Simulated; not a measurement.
## Charge transition levels of the C on the N site in GaN, term by term

The calculation used an electronic-structure code, DFT PBE, scalar-relativistic, plane waves, PAW. Settings: 420 eV cutoff, 2×2×2 k-mesh, shifted by half a step, Gaussian smearing of 0.01 eV, collinear spin in charge 0 alone.

Host crystal, relaxed:

```
CELL_PARAMETERS angstrom
3.21837 0.00000 0.00000
-1.60919 2.78719 0.00000
0.00000 0.00000 5.24317
ATOMIC_POSITIONS crystal
Ga 0.66667 0.33333 0.49913
Ga 0.33333 0.66667 0.99913
N 0.66667 0.33333 0.87587
N 0.33333 0.66667 0.37587
```

The C on the N site was set at (0.667, 0.333, 0.876) of the host cell, in a supercell of 36 sites (423 Å³), relaxed at fixed cell in each charge q, from a start with the atoms near it displaced at random. The host's Kohn–Sham gap is 1.71 eV and its static dielectric constant 10.9 (mean). For each charge: the supercell's free energy over the neutral one with q electrons exchanged at the valence band top, F(q) − F(0) + qE_v; the image-charge term; and the term that aligns the potential far from the defect with the host's.

| q | F(q) − F(0) + qE_v (eV) | image charge (eV) | alignment (eV) |
| --- | --- | --- | --- |
| 0 | 0.000 | 0.000 | 0.000 |
| -1 | 0.190 | 0.251 | -0.024 |

Q: Add the terms and find the levels between neighbouring charges, ε(q/q′) = [A(q′) − A(q)]/(q − q′), with and without the two corrections.

A: A(q): 0.000 eV for 0, 0.417 eV for -1.
```
 level corrected (eV over E_v) uncorrected (eV)
(0/-1)                     0.42              0.19
```

As a check, a point charge in a simple cubic cell of this volume has q²αe²/(2εL) = 0.250 q² eV (e² = 14.40 eV Å, α = 2.837, L = 7.51 Å); the shape of the real cell and the anisotropy of ε can change it somewhat. The term grows as q², so it pushes donor levels down and acceptor levels up.

Q: Which of these charges is lowest with the Fermi level at the valence band top, at mid-gap and at the conduction band bottom?

A: The line A(q) + qE_F that lies lowest gives the charge: 0 at E_F = 0.00 eV, -1 at E_F = 0.86 eV, -1 at E_F = 1.71 eV. In charge 0 the cell has partly filled levels, from a carrier spread over the host's bands, a defect level that the small cell broadens into a band, or a degenerate defect level, so the levels beside it are doubtful. Charges beyond those computed could lie lower near the band edges.

Q: The neutral defect forms at 3.44 eV with atoms taken from and returned to the elements. What are the formation energies at those three Fermi levels, and what share of sites would hold the defect at 1200 K with E_F at mid-gap, if the host still stood at that temperature?

A: E_f = E_f(0) + A(q) + qE_F = 3.44, 3.00, 2.15 eV. In the dilute limit the share is exp(−E_f/k_BT) = exp(−3.003/0.1034) = 2.4×10⁻¹³, leaving out degeneracy and vibrational entropy. Both elements stand at their elemental potentials, a limit that the host or competing compounds often put out of reach. The small cell and the narrow Kohn–Sham gap leave errors of tenths of an eV or more, which change the share by orders of magnitude.

Cost: 3 runs of about 89 core-minutes in all, on AMD EPYC (Zen 3) (shared hosts).